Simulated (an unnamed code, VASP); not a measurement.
## MgTe in VASP and in the unnamed code

INCAR

```
SYSTEM = MgTe
PREC = Accurate ; ENCUT = 520
EDIFF = 1E-6 ; ISMEAR = 0
SIGMA = 0.05 ; LREAL = .FALSE.
LASPH = .TRUE. ; NELM = 100
ALGO = Normal ; ISIF = 2
LWAVE = .FALSE. ; LCHARG = .FALSE.
NBANDS = 16
```

KPOINTS

```
regular mesh
0
G
  9 9 4
  0 0 0
```

The input POSCAR:

```
MgTe
1.0
    4.1365576041      0.0000000000      0.0000000000
   -2.0682788021      3.5823639694      0.0000000000
    0.0000000000      0.0000000000      6.7443505333
Mg Te
2 2
Direct
    0.0000000000      0.0000000000      0.5000000000
    0.0000000000      0.0000000000      0.0000000000
    0.3333333333      0.6666666667      0.2500000000
    0.6666666667      0.3333333333      0.7500000000
```

Input for the unnamed code:

```yaml
crystal:
  lattice:
    - [4.1365576041, 0.0, 0.0]
    - [-2.0682788021, 3.5823639694, 0.0]
    - [0.0, 0.0, 6.7443505333]
  atoms:
    - { symbol: Mg, position: [0.0, 0.0, 0.5] }
    - { symbol: Mg, position: [0.0, 0.0, 0.0] }
    - { symbol: Te, position: [0.3333333333, 0.6666666667, 0.25] }
    - { symbol: Te, position: [0.6666666667, 0.3333333333, 0.75] }
basis:
  ecutwfc: 420
kpoints:
  mp_grid: { grid: [9, 9, 4] }
hamiltonian:
  xc: lda
scf:
  occupations: { method: gaussian, width: 0.05 }
output:
  forces: true
  stress: true
  eigenvalues: true
```

The cell comes from a database or a generator and needn't be the stable form of this composition.

Alike in both runs: task single point; functional LDA; k mesh 9 × 9 × 4; occupations gaussian, width 0.05 eV; no spin polarisation.

|  | VASP | unnamed code |
| --- | --- | --- |
| version | VASP 6.6.1 | unnamed code |
| potentials or method | VASP PAW LDA potentials, release 64 (Mg, Te) | scalar-relativistic, plane waves, PAW |
| plane-wave cutoff (eV) | 520 | 420 |
| valence electrons in the cell | 16 | 52 |

```csv
,VASP,unnamed code,unnamed code less VASP
gap on the k mesh at the Fermi level (eV),0.74,0.77,+0.026
least direct gap on the mesh (eV),2.05,2.03,-0.026
pressure (GPa),-0.1,0.0,+0.13
```

The two sets of potentials don't hold the same shells in valence.

Caveats: spin-orbit coupling is left out, which moves the levels of the heavy elements; an odd mesh through Γ misses points on the zone boundary, where band edges often lie. As with any semilocal functional, this LDA gap is likely too small.
